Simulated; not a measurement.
# BN: pressure against volume

Aim: scale the cell of BN up and down at fixed shape and fractional positions, and get the equilibrium volume and bulk modulus with LAPW, PAW and all-electron datasets made for the crystal.

Method: DFT PBE, scalar-relativistic.

1 further run of the same task is left out (set aside as unsound or not needed).

**The experiment to reproduce.**

The values concern zinc-blende BN, $F\bar{4}3m$. X-ray diffraction on micron-sized single crystals at 295 K and ambient pressure gives $a = 3.6152 \pm 0.0002$ Å [1]. Powder diffraction on material grown at high pressure and temperature gives $3.616 \pm 0.002$ Å [2], in agreement. Zero-point motion expands this light, stiff lattice by roughly 0.01 Å, and warming to room temperature adds much less, so a static calculation should come out smaller by about that amount.

Compression of single crystals in a diamond anvil cell at 295 K, fitted with the Vinet form, gives $B_0 = 395 \pm 2$ GPa and $B_0' = 3.62 \pm 0.05$ [1]. These uncertainties belong to the fit; the absolute accuracy depends mainly on the ruby pressure standard, here the H2005 scale [1]. Brillouin scattering, quoted from earlier work, gives $400 \pm 20$ GPa [1], a looser check that is independent of that scale. Zero-point motion softens the crystal, so the static bulk modulus is higher by a few percent.

The zone-centre TO mode lies at $1053.93 \pm 0.10$ cm$^{-1}$ at room temperature, a Raman value quoted from earlier work [1]. A mixed-phase film about 20 nm thick on diamond shows it near 1053 cm$^{-1}$ [3]. The TO mode Grüneisen parameter, averaged over isotherms from 300 to 723 K, is $1.257 \pm 0.005$ [1].

Two energies associated with LO phonons are not zone-centre frequencies. Electron energy loss without momentum resolution gives 143 meV at room temperature [4]. Phonon replicas of the PF-1 defect emission at 150 K are spaced by $141 \pm 6$ meV, assigned to the LO mode with the help of a calculated phonon density of states [4]. The usual zone-centre LO energy is near 160 meV, so both are better compared with the density of states.

X-ray absorption peaks, quoted from earlier work, lie at 194.5 and 198.0 eV for the B K-edge and at 406.0, 409.0 and 411.0 eV for the N K-edge [2]. Their separations test a core-hole calculation more directly than the absolute energies, which also depend on edge alignment.

Sources

[1] "Equation of state of cubic boron nitride at high pressures and temperatures" (2007, arXiv:cond-mat/0702656)
[2] "Cubic boron nitride: an experimental and theoretical ELNES study" (2001, arXiv:cond-mat/0101290)
[3] "Structural, optical, and thermal properties of BN thin films grown on diamond via pulsed laser deposition" (2023, arXiv:2305.13306)
[4] "Cubic BN optical gap and intragap optically active defects" (2018, arXiv:1806.11446)

The values used for the comparison:

From “Effect of nanostructuration on compressibility of cubic BN”, 2012, arxiv:1208.3664, for a bulk crystal of BN at 300 K: bulk modulus 395 ± 2 GPa.

The runs below are set against these values where they give the same quantity.

## Step 1: The starting structure

It takes space group F-43m (No. 216, cubic). Conventional cell: a = 3.625 Å, b = 3.625 Å, c = 3.625 Å, α = 90.00°, β = 90.00°, γ = 90.00°. Around B (site symmetry -43m) lie 4 N at 1.57 Å. N (site symmetry -43m) is surrounded by 4 B at 1.57 Å.

Coordinates:

```cif
data_structure
_symmetry_space_group_name_H-M 'P 1'
_symmetry_Int_Tables_number 1
_cell_length_a 2.5631
_cell_length_b 2.5631
_cell_length_c 2.5631
_cell_angle_alpha 60.000
_cell_angle_beta 60.000
_cell_angle_gamma 60.000
_cell_volume 11.91
loop_
_atom_site_label
_atom_site_type_symbol
_atom_site_fract_x
_atom_site_fract_y
_atom_site_fract_z
_atom_site_occupancy
B1 B 0.00000 0.00000 0.00000 1
N1 N 0.25000 0.25000 0.25000 1
```

The structure (zincblende type) was typed from a prototype and relaxed by PAW; whether it is the ground state wasn't tested.

Atoms are numbered in the order of the input: B1, N2.

## Step 2: Volume × 0.96, LAPW

Contents of input.yaml:

```yaml
crystal:
  lattice:
    - [0.0, 1.7878589098, 1.7878589098]
    - [1.7878589098, 0.0, 1.7878589098]
    - [1.7878589098, 1.7878589098, 0.0]
  atoms:
    - { symbol: B, position: [0.0, 0.0, 0.0] }
    - { symbol: "N", position: [0.25, 0.25, 0.25] }
kpoints:
  mp_grid: { grid: [16, 16, 16] }
scf:
  occupations: { method: fermi_dirac, width: 0.03 }
hamiltonian:
  xc: pbe
  pseudopotentials: { kind: all_electron, lapw: { basis_error: 0.00025 } }
output:
  forces: true
  stress: true
  eigenvalues: true
```

What it wrote, shortened:

```text
LAPW: plane waves up to 11.943 Å⁻¹, error target 2.5e-4 eV per atom; small_component_spin mean_spin; B in spheres of 0.734 Å, 5 of its electrons in bands, Dirac shells []; N in spheres of 0.814 Å, 7 of its electrons in bands, Dirac shells []
[...]
Pseudopotentials: kind: all_electron
Pseudopotential: B, LAPW, valence charge 5, Koelling and Harmon's equation, gaussian nucleus
Pseudopotential: N, LAPW, valence charge 7, Koelling and Harmon's equation, gaussian nucleus
Functional definition: PBE
[...]
Crystal: 2 atoms, lattice volume = 11.430 Å³
Basis set: ecut = 543.4021795447009 eV, 331 PW (Γ), exchange–correlation at level 2
Bands: 10, of which v1, the nominal top of the filled ones, is band 6 counted from 1 (5 counted from 0)
Symmetry: 24 space group operations
Space group: F-43m (ITA 216), of the structure as read, at distance tolerance 2.3e-5 Å
k-points: 145 of 4096 (time reversal used)
[...]
SCF iter   1: F=—  HF=-2169.649817 eV  |F-HF|=—  |Δ(HF+E_count)|=         —  Δρ=1.60e-1  dr2=2.27e0  ethr=1.89e-2  ⟨swp⟩=2.0  Hψ=11156  notcnv=0
[...]
the basis was enlarged: its passes take 76.3 KiB over the memory plan, 1 of 1 planned eigensolver slots
[...]
SCF iter   7: F=-2168.667098 eV  HF=-2168.667098 eV  |F-HF|=1.77e-11  |Δ(HF+E_count)|=   1.68e-8  Δρ=1.04e-5  dr2=9.56e-9  ethr=4.59e-8  ⟨swp⟩=2.1  Hψ=3771  notcnv=0
[...]
SCF converged after 7 iterations
Free energy (F): -2168.667098 eV
[...]
E sigma→0 (E₀):  -2168.667098 eV
Fermi energy:    14.262280 eV
[...]
--- Forces (eV/Å), atoms counted from 1 ---
  atom   1  B      0.00000000    -0.00000000    -0.00000000
  atom   2  N     -0.00000000     0.00000000     0.00000000
[...]
--- Stress (GPa, compression-positive) ---
       16.350609       0.000000      -0.000000
        0.000000      16.350609       0.000000
       -0.000000       0.000000      16.350609
  P = ⅓ Tr σ = 16.3506 GPa (163.506 kbar)
--- Band table (eV; the first three rows and the last of 145) ---
  k-point 0: bands = ["-363.0999", "-160.4573", "-8.5980", "12.0069", "12.0069", "12.0069", "20.9917", "20.9917", "20.9917", "22.8993"]
[...]
```

Wall time 17 s (1 thread, shared host).

This run gives: pressure 16.35 GPa; gap on the k mesh 4.50 eV.

## Step 3: Volume × 0.96, PAW

input.yaml: that of step 2 with these lines changed.

```diff
@@ -14,3 +14,3 @@
   xc: pbe
-  pseudopotentials: { kind: all_electron, lapw: { basis_error: 0.00025 } }
+  pseudopotentials: { kind: paw }
 output:
@@ -19 +19,2 @@
   eigenvalues: true
+  efg: { contact_densities: true }
```

What it wrote:

```text
Engine: dft
Pseudopotentials: kind: paw
Pseudopotential: B, paw, valence charge 3, recommended cutoff 420 eV (normal)
Pseudopotential: N, paw, valence charge 5, recommended cutoff 420 eV (normal)
Functional definition: PBE
  parameter kappa = 0.804
  parameter beta = 0.06672455060314922
  exchange = pbe_x(kappa = kappa, mu = beta*pi^2/3)
  correlation = pbe_c(beta = beta)
Crystal: 2 atoms, lattice volume = 11.430 Å³
Basis set: ecut = 420 eV, 229 PW (Γ), exchange–correlation on 36×36×36 points (8 copies of the dense FFT grid, shifted against one another)
Bands: 8, of which v1, the nominal top of the filled ones, is band 4 counted from 1 (3 counted from 0)
Symmetry: 24 space group operations
Space group: F-43m (ITA 216), of the structure as read, at distance tolerance 2.3e-5 Å
k-points: 145 of 4096 (time reversal used)
Non-local potential: B, projectors of the file, l = 0: 2, l = 1: 2, l = 2: 1
Non-local potential: N, projectors of the file, l = 0: 2, l = 1: 2, l = 2: 1
PAW form: soft (Blöchl's): semilocal exchange-correlation on the pseudo side does not see the compensation charge
PAW one-centre angular grid: B, 110 points (default); XC on 64 Gauss nodes
PAW one-centre angular grid: N, 110 points (default); XC on 64 Gauss nodes
Initial density: superposition of atomic densities (neutral atoms: chi_scale 0, normalization atom), corrected by the library's trained network
Initial wavefunctions: pseudopotential atomic-orbital guess
Functional: x = pbe(κ = 0.804, μ = 0.2195149727645171), c = pbe(β = 0.06672455060314922)
SCF iter   1: F=—  HF=-542.251985 eV  |F-HF|=—  |Δ(HF+E_count)|=         —  Δρ=1.60e-3  dr2=8.23e-5  ethr=1.77e-3  ⟨swp⟩=4.6  Hψ=7471  notcnv=0
preconditioner: auto → none  [insulator: Δε(μ)=4.498 eV  Ē_g=20.484 eV  σ=0.030 eV  W_gap=1.00  n_scr=0 (ndim 8)  ℏωp=31.1 eV  f_vac=0.000  D(μ)=0.00/eV (n_scr^D=0)  ε∞_Penn≈3.3]
SCF iter   2: F=—  HF=-542.252229 eV  |F-HF|=—  |Δ(HF+E_count)|=   2.44e-4  Δρ=8.36e-4  dr2=2.35e-5  ethr=1.03e-6  ⟨swp⟩=2.0  Hψ=2900  notcnv=0
SCF iter   3: F=—  HF=-542.252321 eV  |F-HF|=—  |Δ(HF+E_count)|=   9.14e-5  Δρ=1.52e-4  dr2=1.66e-6  ethr=2.93e-7  ⟨swp⟩=2.2  Hψ=1666  notcnv=0
iter 4 did not close the SCF: its close was put off for the readings that it lacked (scf_convergence_deferred on its scf_iter line)
SCF iter   4: F=-542.252321 eV  HF=-542.252321 eV  |F-HF|=6.70e-9  |Δ(HF+E_count)|=   3.81e-7  Δρ=3.97e-5  dr2=7.28e-8  ethr=2.08e-8  ⟨swp⟩=2.8  Hψ=1754  notcnv=0
iter 5 did not close the SCF: its close was put off for the readings that it lacked (scf_convergence_deferred on its scf_iter line)
SCF iter   5: F=-542.252321 eV  HF=-542.252321 eV  |F-HF|=9.94e-9  |Δ(HF+E_count)|=   3.64e-9  Δρ=1.94e-5  dr2=9.60e-9  ethr=9.10e-10  ⟨swp⟩=2.0  Hψ=1563  notcnv=0
SCF iter   6: F=-542.252321 eV  HF=-542.252321 eV  |F-HF|=1.10e-10  |Δ(HF+E_count)|=   1.12e-8  Δρ=3.35e-6  dr2=4.33e-10  ethr=1.20e-10  ⟨swp⟩=1.7  Hψ=3574  notcnv=0
SCF 1 converged in 6 iterations: F = -542.252321 eV  dr2 = 4.33e-10
SCF converged after 6 iterations
Free energy (F): -542.252321 eV
Harris-Foulkes:  -542.252321 eV  (|F-HF|=1.10e-10)
Internal energy: -542.252321 eV  (E = F + TS)
E sigma→0 (E₀):  -542.252321 eV
Fermi energy:    13.972983 eV
--- Per-component energies (eV) ---
  E_band       = 29.384649
  E_kinetic    = 187.591412
  E_local      = -172.077638  (includes V_loc(G=0)·N_el)
  E_nonlocal   = 56.874903
  E_hartree    = 48.262869
  E_xc         = -93.931677
  E_vxc        = -116.867026  (∫ρ·V_xc dr)
  E_paw        = -206.650496  (= ΣΔE_a)
  E_vpaw       = -22.662789  (= ΣTr[D̂ρ^β])
  E_aug_tail   = 0.000103  (compensation charges beyond the density's cutoff)
  E_ewald      = -362.321798
  E_smearing   = -0.000000  (= −TS)
  E_closure    = -0.000000  (closes the sum)
  Σ components = -542.252321   (vs F -542.252321, Δ=0.00e0)
--- Forces (eV/Å), atoms counted from 1 ---
  atom   1  B      0.00000000    -0.00000000    -0.00000000
  atom   2  N     -0.00000000    -0.00000000    -0.00000000
  max |Σ_I F_I| component: 7.96e-16 eV/Å
--- Stress (GPa, compression-positive) ---
       16.334096       0.000000       0.000000
        0.000000      16.334096       0.000000
       -0.000000       0.000000      16.334096
  P = ⅓ Tr σ = 16.3341 GPa (163.341 kbar)
--- PAW observables at the nuclei: V_zz in 10²¹ V/m², potentials from the cell's mean, atoms counted from 1 ---
  atom   1  B  V_zz =    +0.000000   η = 0.0000   by run symmetry: forbidden
            electrostatic potential = -328.389098 V   contact ρ = 485.979849 e/Å³
  atom   2  N  V_zz =    +0.000000   η = 0.0000   by run symmetry: forbidden
            electrostatic potential = -518.506940 V   contact ρ = 1411.094880 e/Å³
--- Band table (eV; the first three rows and the last of 145) ---
  k-point 0: bands = ["-8.8941", "11.7171", "11.7171", "11.7171", "20.7032", "20.7032", "20.7032", "22.5731"]
  k-point 1: bands = ["-8.7963", "11.1724", "11.6086", "11.6086", "20.8604", "20.8673", "20.8673", "22.8830"]
  k-point 2: bands = ["-8.5049", "9.7981", "11.3219", "11.3219", "21.1509", "21.2930", "21.2930", "23.7176"]
  k-point 144: bands = ["-2.7702", "3.9853", "4.5009", "4.9788", "21.4613", "25.4084", "26.4268", "26.8883"]
```

It took 1.9 s on 1 thread, shared host.

Result: pressure 16.33 GPa; gap on the k mesh 4.50 eV.

## Step 4: Volume × 0.96, crystal datasets

input.yaml: that of step 3 with these lines changed.

```diff
@@ -14,3 +14,3 @@
   xc: pbe
-  pseudopotentials: { kind: paw }
+  pseudopotentials: { kind: all_electron, datasets: crystal }
 output:
```

What it wrote, shortened:

```text
[...]
Pseudopotentials: kind: all_electron
Pseudopotential: B, paw, valence charge 5, recommended cutoff 540 eV (normal), Koelling and Harmon's equation, gaussian nucleus
Pseudopotential: N, paw, valence charge 5, recommended cutoff 540 eV (normal), Koelling and Harmon's equation, gaussian nucleus
Functional definition: PBE
[...]
Crystal: 2 atoms, lattice volume = 11.430 Å³
Basis set: ecut = 540 eV, 331 PW (Γ), exchange–correlation on 48×48×48 points (8 copies of the dense FFT grid, shifted against one another)
Bands: 8, of which v1, the nominal top of the filled ones, is band 4 counted from 1 (3 counted from 0)
Symmetry: 24 space group operations
Space group: F-43m (ITA 216), of the structure as read, at distance tolerance 2.3e-5 Å
k-points: 145 of 4096 (time reversal used)
[...]
--- Forces (eV/Å), atoms counted from 1 ---
  atom   1  B      0.00000000    -0.00000000    -0.00000000
  atom   2  N     -0.00000000     0.00000000     0.00000000
[...]
--- Stress (GPa, compression-positive) ---
       16.352738      -0.000000      -0.000000
       -0.000000      16.352738       0.000000
        0.000000       0.000000      16.352738
  P = ⅓ Tr σ = 16.3527 GPa (163.527 kbar)
  It holds what live shells' own plane waves past their cutoff add
--- PAW observables at the nuclei: V_zz in 10²¹ V/m², potentials from the cell's mean, atoms counted from 1 ---
  atom   1  B  V_zz =    -0.000000   η = 0.0000   by run symmetry: forbidden
            electrostatic potential = -328.431491 V   contact ρ = 485.987088 e/Å³
  atom   2  N  V_zz =    -0.000000   η = 0.0000   by run symmetry: forbidden
            electrostatic potential = -518.514739 V   contact ρ = 1411.342608 e/Å³
--- Band table (eV; the first three rows and the last of 145) ---
  k-point 0: bands = ["-8.5980", "12.0068", "12.0068", "12.0068", "20.9918", "20.9918"]
[...]
```

It took 6.4 s on 1 thread, shared host.

This run gives: pressure 16.35 GPa; gap on the k mesh 4.50 eV.

## Step 5: Volume × 0.98, LAPW

Contents of input.yaml:

```yaml
crystal:
  lattice:
    - [0.0, 1.8001893609, 1.8001893609]
    - [1.8001893609, 0.0, 1.8001893609]
    - [1.8001893609, 1.8001893609, 0.0]
  atoms:
    - { symbol: B, position: [0.0, 0.0, 0.0] }
    - { symbol: "N", position: [0.25, 0.25, 0.25] }
kpoints:
  mp_grid: { grid: [16, 16, 16] }
scf:
  occupations: { method: fermi_dirac, width: 0.03 }
hamiltonian:
  xc: pbe
  pseudopotentials: { kind: all_electron, lapw: { basis_error: 0.00025 } }
output:
  forces: true
  stress: true
  eigenvalues: true
```

What it wrote, shortened:

```text
LAPW: plane waves up to 11.859 Å⁻¹, error target 2.5e-4 eV per atom; small_component_spin mean_spin; B in spheres of 0.739 Å, 5 of its electrons in bands, Dirac shells []; N in spheres of 0.820 Å, 7 of its electrons in bands, Dirac shells []
[...]
Pseudopotentials: kind: all_electron
Pseudopotential: B, LAPW, valence charge 5, Koelling and Harmon's equation, gaussian nucleus
Pseudopotential: N, LAPW, valence charge 7, Koelling and Harmon's equation, gaussian nucleus
Functional definition: PBE
[...]
Crystal: 2 atoms, lattice volume = 11.668 Å³
Basis set: ecut = 535.8130500278539 eV, 331 PW (Γ), exchange–correlation at level 2
Bands: 10, of which v1, the nominal top of the filled ones, is band 6 counted from 1 (5 counted from 0)
Symmetry: 24 space group operations
Space group: F-43m (ITA 216), of the structure as read, at distance tolerance 2.3e-5 Å
[...]
the basis was enlarged: its passes take 76.3 KiB over the memory plan, 1 of 1 planned eigensolver slots
[...]
SCF iter   7: F=-2168.684936 eV  HF=-2168.684936 eV  |F-HF|=3.23e-10  |Δ(HF+E_count)|=   2.58e-7  Δρ=5.19e-6  dr2=2.44e-9  ethr=1.83e-8  ⟨swp⟩=2.2  Hψ=3793  notcnv=0
[...]
SCF converged after 7 iterations
Free energy (F): -2168.684936 eV
[...]
E sigma→0 (E₀):  -2168.684936 eV
Fermi energy:    13.908169 eV
[...]
--- Forces (eV/Å), atoms counted from 1 ---
  atom   1  B      0.00000000    -0.00000000     0.00000000
  atom   2  N     -0.00000000    -0.00000000     0.00000000
[...]
--- Stress (GPa, compression-positive) ---
        7.784700      -0.000000      -0.000000
       -0.000000       7.784700       0.000000
       -0.000000       0.000000       7.784700
  P = ⅓ Tr σ = 7.7847 GPa (77.847 kbar)
--- Band table (eV; the first three rows and the last of 145) ---
  k-point 0: bands = ["-363.4866", "-160.8780", "-8.7031", "11.6636", "11.6636", "11.6636", "20.5494", "20.5494", "20.5494", "22.2158"]
[...]
```

It took 18 s on 1 thread, shared host.

This run gives: pressure 7.78 GPa; gap on the k mesh 4.48 eV.

## Step 6: Volume × 0.98, PAW

input.yaml: that of step 5 with these lines changed.

```diff
@@ -14,3 +14,3 @@
   xc: pbe
-  pseudopotentials: { kind: all_electron, lapw: { basis_error: 0.00025 } }
+  pseudopotentials: { kind: paw }
 output:
@@ -19 +19,2 @@
   eigenvalues: true
+  efg: { contact_densities: true }
```

What it wrote, shortened:

```text
[...]
Pseudopotentials: kind: paw
Pseudopotential: B, paw, valence charge 3, recommended cutoff 420 eV (normal)
Pseudopotential: N, paw, valence charge 5, recommended cutoff 420 eV (normal)
Functional definition: PBE
[...]
Crystal: 2 atoms, lattice volume = 11.668 Å³
Basis set: ecut = 420 eV, 259 PW (Γ), exchange–correlation on 36×36×36 points (8 copies of the dense FFT grid, shifted against one another)
Bands: 8, of which v1, the nominal top of the filled ones, is band 4 counted from 1 (3 counted from 0)
Symmetry: 24 space group operations
Space group: F-43m (ITA 216), of the structure as read, at distance tolerance 2.3e-5 Å
k-points: 145 of 4096 (time reversal used)
[...]
SCF iter   1: F=—  HF=-542.269886 eV  |F-HF|=—  |Δ(HF+E_count)|=         —  Δρ=1.50e-3  dr2=1.10e-4  ethr=1.77e-3  ⟨swp⟩=4.6  Hψ=7453  notcnv=0
[...]
E sigma→0 (E₀):  -542.270137 eV
Fermi energy:    13.622863 eV
[...]
--- Forces (eV/Å), atoms counted from 1 ---
  atom   1  B      0.00000000    -0.00000000     0.00000000
  atom   2  N     -0.00000000    -0.00000000     0.00000000
[...]
--- Stress (GPa, compression-positive) ---
        7.780581       0.000000       0.000000
       -0.000000       7.780581       0.000000
       -0.000000       0.000000       7.780581
  P = ⅓ Tr σ = 7.7806 GPa (77.806 kbar)
--- PAW observables at the nuclei: V_zz in 10²¹ V/m², potentials from the cell's mean, atoms counted from 1 ---
  atom   1  B  V_zz =    -0.000000   η = 0.0000   by run symmetry: forbidden
            electrostatic potential = -327.932252 V   contact ρ = 485.934464 e/Å³
  atom   2  N  V_zz =    -0.000000   η = 0.0000   by run symmetry: forbidden
            electrostatic potential = -518.109268 V   contact ρ = 1411.167168 e/Å³
--- Band table (eV; the first three rows and the last of 145) ---
  k-point 0: bands = ["-8.9942", "11.3762", "11.3762", "11.3762", "20.2654", "20.2654", "20.2654", "21.8959"]
[...]
```

It took 2 s on 1 thread, shared host.

Result: pressure 7.78 GPa; gap on the k mesh 4.48 eV.

## Step 7: Volume × 1.02, LAPW

Contents of input.yaml:

```yaml
crystal:
  lattice:
    - [0.0, 1.8243558602, 1.8243558602]
    - [1.8243558602, 0.0, 1.8243558602]
    - [1.8243558602, 1.8243558602, 0.0]
  atoms:
    - { symbol: B, position: [0.0, 0.0, 0.0] }
    - { symbol: "N", position: [0.25, 0.25, 0.25] }
kpoints:
  mp_grid: { grid: [16, 16, 16] }
scf:
  occupations: { method: fermi_dirac, width: 0.03 }
hamiltonian:
  xc: pbe
  pseudopotentials: { kind: all_electron, lapw: { basis_error: 0.00025 } }
output:
  forces: true
  stress: true
  eigenvalues: true
```

What it wrote, shortened:

```text
LAPW: plane waves up to 11.698 Å⁻¹, error target 2.5e-4 eV per atom; small_component_spin mean_spin; B in spheres of 0.748 Å, 5 of its electrons in bands, Dirac shells []; N in spheres of 0.832 Å, 7 of its electrons in bands, Dirac shells []
[...]
Pseudopotentials: kind: all_electron
Pseudopotential: B, LAPW, valence charge 5, Koelling and Harmon's equation, gaussian nucleus
Pseudopotential: N, LAPW, valence charge 7, Koelling and Harmon's equation, gaussian nucleus
Functional definition: PBE
[...]
Crystal: 2 atoms, lattice volume = 12.144 Å³
Basis set: ecut = 521.3783148461016 eV, 331 PW (Γ), exchange–correlation at level 2
Bands: 10, of which v1, the nominal top of the filled ones, is band 6 counted from 1 (5 counted from 0)
Symmetry: 24 space group operations
Space group: F-43m (ITA 216), of the structure as read, at distance tolerance 2.3e-5 Å
[...]
the basis was enlarged: its passes take 76.3 KiB over the memory plan, 1 of 1 planned eigensolver slots
[...]
SCF iter   7: F=-2168.685239 eV  HF=-2168.685239 eV  |F-HF|=1.76e-10  |Δ(HF+E_count)|=   2.27e-7  Δρ=2.82e-6  dr2=7.05e-10  ethr=3.31e-9  ⟨swp⟩=3.0  Hψ=4226  notcnv=0
[...]
SCF converged after 7 iterations
Free energy (F): -2168.685239 eV
[...]
E sigma→0 (E₀):  -2168.685239 eV
Fermi energy:    13.237316 eV
[...]
--- Forces (eV/Å), atoms counted from 1 ---
  atom   1  B      0.00000000     0.00000000    -0.00000000
  atom   2  N     -0.00000000     0.00000000    -0.00000000
[...]
--- Stress (GPa, compression-positive) ---
       -7.114676      -0.000000      -0.000000
       -0.000000      -7.114676       0.000000
       -0.000000       0.000000      -7.114676
  P = ⅓ Tr σ = -7.1147 GPa (-71.147 kbar)
--- Band table (eV; the first three rows and the last of 145) ---
  k-point 0: bands = ["-364.2210", "-161.6815", "-8.9012", "11.0143", "11.0143", "11.0143", "19.7086", "19.7086", "19.7086", "20.9185"]
[...]
```

Run time: 18 s. Hardware: 1 thread, shared host.

In short: pressure -7.11 GPa; gap on the k mesh 4.44 eV.

[end of part 1 of 2]
